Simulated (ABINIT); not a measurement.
# Mg2Ge (Fm-3m) in ABINIT: further runs

One crystal, Mg2Ge, is run at these levels: RPBE, BLYP, AM05; tasks: equation of state.

Everything below comes from runs of ABINIT 10.8.3 (patched build). Logs are shortened: lines on timing, memory, paths and dates and some standing lists are left out, and cuts for length are marked. The log counts tension as positive stress, the text compression.

## (1) Starting point

It takes space group Fm-3m (No. 225, cubic). Conventional cell: a = 6.378 Å, b = 6.378 Å, c = 6.378 Å, α = 90.00°, β = 90.00°, γ = 90.00°. Ge (site symmetry m-3m) is surrounded by 8 Mg at 2.76 Å. Mg (site symmetry -43m) has 4 Ge at 2.76 Å as nearest neighbours.

## (2) Equation of state, RPBE

File run.abi:

```
# Datasets: one volume each
ndtset 7
getwfk -1
scalecart1 3*0.9795861087
scalecart2 3*0.9864848297
scalecart3 3*0.9932883884
scalecart4 3*1.0000000000
scalecart5 3*1.0066227096
scalecart6 3*1.0131594038
scalecart7 3*1.0196128224

# Pseudopotentials
pp_dirpath "./"
pseudos "Ge.GGA_PBE-JTH.xml, Mg.GGA_PBE-JTH.xml"

# Structure
acell 8.5225269673 8.5225269673 8.5225269673
rprim
     0.0000000000     0.7071067812     0.7071067812
     0.7071067812     0.0000000000     0.7071067812
     0.7071067812     0.7071067812     0.0000000000
ntypat 2
znucl 32 12
natom 3
typat 1 2 2
xred
     0.0000000000     0.0000000000     0.0000000000
     0.7500000000     0.7500000000     0.7500000000
     0.2500000000     0.2500000000     0.2500000000

# Plane-wave basis
ecut 26.0
pawecutdg 48.0
pawxcdev 0

# k points
kptopt 1
ngkpt 7 7 7
nshiftk 1
shiftk 0.0 0.0 0.0

# Exchange and correlation
ixc 15

# Bands and occupations
nband 21
occopt 3
tsmear 0.00183747

# SCF cycle
nstep 100
tolvrs 1.0e-9

# Output
iomode 3
prtwf 1
prtden 0
prteig 0
prtebands 0
enunit 1
```

Potentials or basis: JTH PAW PBE v2.0.

Command:

```
$ abinit run.abi > log 2>&1
```

run.abo:

```text
.Version 10.8.3 of ABINIT
 DATASET    1 : space group Fm -3 m (#225); Bravais cF (face-center cubic)
================================================================================
 Values of the parameters that define the memory need for DATASET  1.
     intxc =       0    ionmov =       0      iscf =      17    lmnmax =      18
     lnmax =       6     mgfft =      40  mpssoang =       3    mqgrid =    3001
     natom =       3  nloc_mem =       2    nspden =       1   nspinor =       1
    nsppol =       1      nsym =      48    n1xccc =       1    ntypat =       2
    occopt =       3   xclevel =       2
       mpw =        2643          nfft =       64000          nkpt =          20
 PAW method is used; the additional fine FFT grid is defined by:
   mgfftf=        54    nfftf =    157464
================================================================================
================================================================================
[... 71 lines left out ...]
 DATASET    7 : space group Fm -3 m (#225); Bravais cF (face-center cubic)
================================================================================
 Values of the parameters that define the memory need for DATASET  7.
     intxc =       0    ionmov =       0      iscf =      17    lmnmax =      18
     lnmax =       6     mgfft =      40  mpssoang =       3    mqgrid =    3001
     natom =       3  nloc_mem =       2    nspden =       1   nspinor =       1
    nsppol =       1      nsym =      48    n1xccc =       1    ntypat =       2
    occopt =       3   xclevel =       2
       mpw =        2957          nfft =       64000          nkpt =          20
 PAW method is used; the additional fine FFT grid is defined by:
   mgfftf=        60    nfftf =    216000
================================================================================
================================================================================

--------------------------------------------------------------------------------
------------- Echo of variables that govern the present computation ------------
--------------------------------------------------------------------------------
 -outvars: echo values of preprocessed input variables --------
            acell      8.5225269673E+00  8.5225269673E+00  8.5225269673E+00 Bohr
              amu      7.26100000E+01  2.43050000E+01
             ecut      2.60000000E+01 Hartree
           enunit           1
           getwfk          -1
              ixc          15
           jdtset        1    2    3    4    5    6    7
         kptrlatt        7    0    0      0    7    0      0    0    7
          kptrlen1     5.84398432E+01
          kptrlen2     5.88514049E+01
          kptrlen3     5.92572895E+01
          kptrlen4     5.96576888E+01
          kptrlen5     6.00527843E+01
          kptrlen6     6.04427484E+01
          kptrlen7     6.08277444E+01
            natom           3
            nband          21
           ndtset           7
            ngfft          40      40      40
          ngfftdg1         54      54      54
          ngfftdg2         54      54      54
          ngfftdg3         54      54      54
          ngfftdg4         54      54      54
          ngfftdg5         54      54      54
          ngfftdg6         54      54      54
          ngfftdg7         60      60      60
             nkpt          20
            nstep         100
             nsym          48
           ntypat           2
           occopt           3
        pawecutdg      4.80000000E+01 Hartree
         pawxcdev           0
           prtden           0
        prtebands           0
           prteig           0
            rprim1     0.0000000000E+00  6.9267198023E-01  6.9267198023E-01
                       6.9267198023E-01  0.0000000000E+00  6.9267198023E-01
                       6.9267198023E-01  6.9267198023E-01  0.0000000000E+00
            rprim2     0.0000000000E+00  6.9755011263E-01  6.9755011263E-01
                       6.9755011263E-01  0.0000000000E+00  6.9755011263E-01
                       6.9755011263E-01  6.9755011263E-01  0.0000000000E+00
            rprim3     0.0000000000E+00  7.0236095512E-01  7.0236095512E-01
                       7.0236095512E-01  0.0000000000E+00  7.0236095512E-01
                       7.0236095512E-01  7.0236095512E-01  0.0000000000E+00
            rprim4     0.0000000000E+00  7.0710678120E-01  7.0710678120E-01
                       7.0710678120E-01  0.0000000000E+00  7.0710678120E-01
[... 24 lines left out ...]
           xangst4     0.0000000000E+00  0.0000000000E+00  0.0000000000E+00
                       4.7834999968E+00  4.7834999968E+00  4.7834999968E+00
                       1.5944999989E+00  1.5944999989E+00  1.5944999989E+00
           xangst5     0.0000000000E+00  0.0000000000E+00  0.0000000000E+00
                       4.8151797282E+00  4.8151797282E+00  4.8151797282E+00
                       1.6050599094E+00  1.6050599094E+00  1.6050599094E+00
           xangst6     0.0000000000E+00  0.0000000000E+00  0.0000000000E+00
                       4.8464480049E+00  4.8464480049E+00  4.8464480049E+00
[... 10 lines left out ...]
            xcart3     0.0000000000E+00  0.0000000000E+00  0.0000000000E+00
                       8.9788352712E+00  8.9788352712E+00  8.9788352712E+00
                       2.9929450904E+00  2.9929450904E+00  2.9929450904E+00
            xcart4     0.0000000000E+00  0.0000000000E+00  0.0000000000E+00
                       9.0395049173E+00  9.0395049173E+00  9.0395049173E+00
                       3.0131683058E+00  3.0131683058E+00  3.0131683058E+00
            xcart5     0.0000000000E+00  0.0000000000E+00  0.0000000000E+00
                       9.0993709333E+00  9.0993709333E+00  9.0993709333E+00
                       3.0331236444E+00  3.0331236444E+00  3.0331236444E+00
            xcart6     0.0000000000E+00  0.0000000000E+00  0.0000000000E+00
                       9.1584594127E+00  9.1584594127E+00  9.1584594127E+00
                       3.0528198042E+00  3.0528198042E+00  3.0528198042E+00
            xcart7     0.0000000000E+00  0.0000000000E+00  0.0000000000E+00
                       9.2167951218E+00  9.2167951218E+00  9.2167951218E+00
                       3.0722650406E+00  3.0722650406E+00  3.0722650406E+00
             xred      0.0000000000E+00  0.0000000000E+00  0.0000000000E+00
                       7.5000000000E-01  7.5000000000E-01  7.5000000000E-01
                       2.5000000000E-01  2.5000000000E-01  2.5000000000E-01
            znucl       32.00000   12.00000

================================================================================

 chkinp: Checking input parameters for consistency, jdtset=   1.

 chkinp: Checking input parameters for consistency, jdtset=   2.
[... 40 lines left out ...]
 getcut: wavevector=  0.0000  0.0000  0.0000  ngfft=  54  54  54
         ecut(hartree)=     48.000   => boxcut(ratio)=   2.07466

--- Pseudopotential description ------------------------------------------------
- pspini: atom type   1  psp file is ./Ge.GGA_PBE-JTH.xml
 Pseudopotential format is: paw10
 basis_size (lnmax)=  6 (lmn_size= 18), orbitals=   0   0   1   1   2   2
 Spheres core radius: rc_sph= 2.30476891
 Shapefunction is SIN type: shapef(r)=[sin(pi*r/rshp)/(pi*r/rshp)]**2
 Radius for shape functions =  1.99988291
 Compensation charge density is not taken into account in XC energy/potential

- pspini: atom type   2  psp file is ./Mg.GGA_PBE-JTH.xml
 Pseudopotential format is: paw10
 basis_size (lnmax)=  4 (lmn_size=  8), orbitals=   0   0   1   1
 Spheres core radius: rc_sph= 1.90157919
 Shapefunction is SIN type: shapef(r)=[sin(pi*r/rshp)/(pi*r/rshp)]**2
 Radius for shape functions =  1.70710089
 Compensation charge density is not taken into account in XC energy/potential

   1.47774145E+03                                ecore*ucvol(ha*bohr**3)
--------------------------------------------------------------------------------

================================================================================

--- !BeginCycle
iteration_state: {dtset: 1, }
solver: {iscf: 17, nstep: 100, nline: 4, wfoptalg: 10, }
tolerances: {tolvrs: 1.00E-09, }
...
[... 1134 lines left out ...]
 getcut: wavevector=  0.0000  0.0000  0.0000  ngfft=  60  60  60
         ecut(hartree)=     48.000   => boxcut(ratio)=   2.21392

 getcut : COMMENT -
  Note that boxcut > 2.2 ; recall that boxcut=Gcut(box)/Gcut(sphere) = 2
  is sufficient for exact treatment of convolution.
  Such a large boxcut is a waste : you could raise ecut
  e.g. ecut=   58.817277 Hartrees makes boxcut=2

--------------------------------------------------------------------------------

-inwffil : will read wavefunctions from disk file runo_DS6_WFK.nc

================================================================================
[... 148 lines left out ...]
-Cartesian components of stress tensor (GPa)         [Pressure= -5.0481E-01 GPa]
- sigma(1 1)=  5.04811296E-01  sigma(3 2)=  0.00000000E+00
- sigma(2 2)=  5.04811296E-01  sigma(3 1)=  0.00000000E+00
- sigma(3 3)=  5.04811296E-01  sigma(2 1)=  0.00000000E+00

== END DATASET(S) ==============================================================
================================================================================

 -outvars: echo values of variables after computation  --------
            acell      8.5225269673E+00  8.5225269673E+00  8.5225269673E+00 Bohr
           etotal1    -2.2265462103E+02
           etotal2    -2.2265633675E+02
           etotal3    -2.2265763296E+02
           etotal4    -2.2265855567E+02
           etotal5    -2.2265913765E+02
           etotal6    -2.2265941397E+02
           etotal7    -2.2265940915E+02
            fcart1    -7.6020702925E-30  1.5204140585E-29 -2.2806210878E-29
                       3.2308798743E-29 -2.4706728451E-29  2.8507763597E-29
                      -2.4706728451E-29  9.5025878657E-30 -5.7015527194E-30
            fcart2     2.9487918838E-31 -5.8975837677E-32 -2.9487918838E-31
                       1.1795167535E-31  1.1795167535E-31 -1.1795167535E-31
                      -4.1283086374E-31 -5.8975837677E-32  4.1283086374E-31
            fcart3     1.4642970226E-32 -1.4642970226E-32  1.4642970226E-32
                      -1.6107267248E-31  1.6107267248E-31 -1.6107267248E-31
                       1.4642970226E-31 -1.4642970226E-31  1.4642970226E-31
            fcart4    -2.9089384593E-32 -2.9089384593E-32  8.7268153780E-32
[... 52 lines left out ...]
           xangst3     0.0000000000E+00  0.0000000000E+00  0.0000000000E+00
                       4.7513950028E+00  4.7513950028E+00  4.7513950028E+00
                       1.5837983343E+00  1.5837983343E+00  1.5837983343E+00
           xangst4     0.0000000000E+00  0.0000000000E+00  0.0000000000E+00
                       4.7834999968E+00  4.7834999968E+00  4.7834999968E+00
                       1.5944999989E+00  1.5944999989E+00  1.5944999989E+00
           xangst5     0.0000000000E+00  0.0000000000E+00  0.0000000000E+00
                       4.8151797282E+00  4.8151797282E+00  4.8151797282E+00
                       1.6050599094E+00  1.6050599094E+00  1.6050599094E+00
           xangst6     0.0000000000E+00  0.0000000000E+00  0.0000000000E+00
                       4.8464480049E+00  4.8464480049E+00  4.8464480049E+00
                       1.6154826683E+00  1.6154826683E+00  1.6154826683E+00
           xangst7     0.0000000000E+00  0.0000000000E+00  0.0000000000E+00
                       4.8773179327E+00  4.8773179327E+00  4.8773179327E+00
                       1.6257726442E+00  1.6257726442E+00  1.6257726442E+00
             xred      0.0000000000E+00  0.0000000000E+00  0.0000000000E+00
                       7.5000000000E-01  7.5000000000E-01  7.5000000000E-01
                       2.5000000000E-01  2.5000000000E-01  2.5000000000E-01
 Calculation completed.
```

Run time: 5.1 min. Hardware: 1 thread of Arm Neoverse V1, shared host; peak memory 0.21 GiB.

Results:

- Equilibrium volume: 22.69 Å³/atom
- Bulk modulus: 47 GPa
- Pressure derivative of the bulk modulus: 4.2

Energy against volume, from the lowest point:
| volume (Å³/atom) | energy (meV/atom) |
| --- | --- |
| 20.324 | 43.47 |
| 20.756 | 27.91 |
| 21.188 | 16.15 |
| 21.621 | 7.79 |
| 22.053 | 2.51 |
| 22.486 | 0.00 |
| 22.918 | 0.04 |

Caveat: pressures at fixed basis lie under the slope of the energies; the PAW data sets were made with another functional, which shifts forces and pressure a little. Zero-point motion and thermal expansion aren't in these numbers.

## (3) Equation of state, BLYP

Edit run.abi of step 2 so:

```diff
@@ -42,3 +42,3 @@
 # Exchange and correlation
-ixc 15
+ixc -106131
```

Potentials or basis: JTH PAW PBE v2.0.

Command:

```
$ abinit run.abi > log 2>&1
```

Run time: 5.4 min. Hardware: 1 thread of Arm Neoverse V1, shared host; peak memory 0.22 GiB.

The run converged. Its results:

```yaml
Equilibrium_volume: 22.63 Å³/atom
Bulk_modulus: 45 GPa
Pressure_derivative_of_the_bulk_modulus: 4.4
```

Energy against volume, from the lowest point:
```tsv
volume (Å³/atom)	energy (meV/atom)
20.324	40.27
20.756	25.56
21.188	14.54
21.621	6.81
22.053	2.07
22.486	0.00
22.918	0.38
```

Caveat: pressures at fixed basis lie under the slope of the energies; the PAW data sets were made with another functional, which shifts forces and pressure a little. BLYP gives volumes clearly too large for solids.

## (4) Equation of state, AM05

Edit run.abi of step 3 so:

```diff
@@ -42,3 +42,3 @@
 # Exchange and correlation
-ixc -106131
+ixc -120135
```

Potentials or basis: JTH PAW PBE v2.0.

Command:

```
$ abinit run.abi > log 2>&1
```

run.abo:

```text
.Version 10.8.3 of ABINIT
 DATASET    1 : space group Fm -3 m (#225); Bravais cF (face-center cubic)
================================================================================
 Values of the parameters that define the memory need for DATASET  1.
     intxc =       0    ionmov =       0      iscf =      17    lmnmax =      18
     lnmax =       6     mgfft =      40  mpssoang =       3    mqgrid =    3001
     natom =       3  nloc_mem =       2    nspden =       1   nspinor =       1
    nsppol =       1      nsym =      48    n1xccc =       1    ntypat =       2
    occopt =       3   xclevel =       2
       mpw =        2643          nfft =       64000          nkpt =          20
 PAW method is used; the additional fine FFT grid is defined by:
   mgfftf=        54    nfftf =    157464
================================================================================
================================================================================
[... 71 lines left out ...]
 DATASET    7 : space group Fm -3 m (#225); Bravais cF (face-center cubic)
[... 1498 lines left out ...]
                      -1.3178673203E-31  2.4893049383E-31 -3.6607425564E-31
            fcart4    -0.0000000000E+00 -0.0000000000E+00 -0.0000000000E+00
[... 52 lines left out ...]
           xangst3     0.0000000000E+00  0.0000000000E+00  0.0000000000E+00
                       4.7513950028E+00  4.7513950028E+00  4.7513950028E+00
                       1.5837983343E+00  1.5837983343E+00  1.5837983343E+00
           xangst4     0.0000000000E+00  0.0000000000E+00  0.0000000000E+00
                       4.7834999968E+00  4.7834999968E+00  4.7834999968E+00
                       1.5944999989E+00  1.5944999989E+00  1.5944999989E+00
           xangst5     0.0000000000E+00  0.0000000000E+00  0.0000000000E+00
                       4.8151797282E+00  4.8151797282E+00  4.8151797282E+00
                       1.6050599094E+00  1.6050599094E+00  1.6050599094E+00
           xangst6     0.0000000000E+00  0.0000000000E+00  0.0000000000E+00
                       4.8464480049E+00  4.8464480049E+00  4.8464480049E+00
                       1.6154826683E+00  1.6154826683E+00  1.6154826683E+00
           xangst7     0.0000000000E+00  0.0000000000E+00  0.0000000000E+00
                       4.8773179327E+00  4.8773179327E+00  4.8773179327E+00
                       1.6257726442E+00  1.6257726442E+00  1.6257726442E+00
             xred      0.0000000000E+00  0.0000000000E+00  0.0000000000E+00
                       7.5000000000E-01  7.5000000000E-01  7.5000000000E-01
                       2.5000000000E-01  2.5000000000E-01  2.5000000000E-01
 Calculation completed.
```

Run time: 5.8 min. Hardware: 1 thread of Arm Neoverse V1, shared host; peak memory 0.21 GiB.

Results:

| Quantity | Value |
| --- | --- |
| Equilibrium volume | 21.54 Å³/atom |
| Bulk modulus | 52 GPa |
| Pressure derivative of the bulk modulus | 4.2 |

Energy against volume, from the lowest point:
| volume (Å³/atom) | energy (meV/atom) |
| --- | --- |
| 20.324 | 12.30 |
| 20.756 | 4.88 |
| 21.188 | 0.91 |
| 21.621 | 0.00 |
| 22.053 | 1.87 |
| 22.486 | 6.22 |
| 22.918 | 12.84 |

Caveat: pressures at fixed basis lie under the slope of the energies; the PAW data sets were made with another functional, which shifts forces and pressure a little.

## (5) The runs side by side

| level | V0 of scaled cells (Å³/atom) | B0 (GPa) |
| --- | --- | --- |
| RPBE | 22.69 | 47 |
| BLYP | 22.63 | 45 |
| AM05 | 21.54 | 52 |

Alike in all rows: task equation of state; potentials or basis JTH PAW PBE v2.0; no spin polarisation; cell as given; k mesh 7 × 7 × 7; cutoff (eV) 707; smearing fermi-dirac 0.05 eV.

Caveats: pressures at fixed basis lie under the slope of the energies; the PAW data sets were made with another functional, which shifts forces and pressure a little.

Total energies depend on the potentials used, so only differences within one code and one set of settings carry meaning.
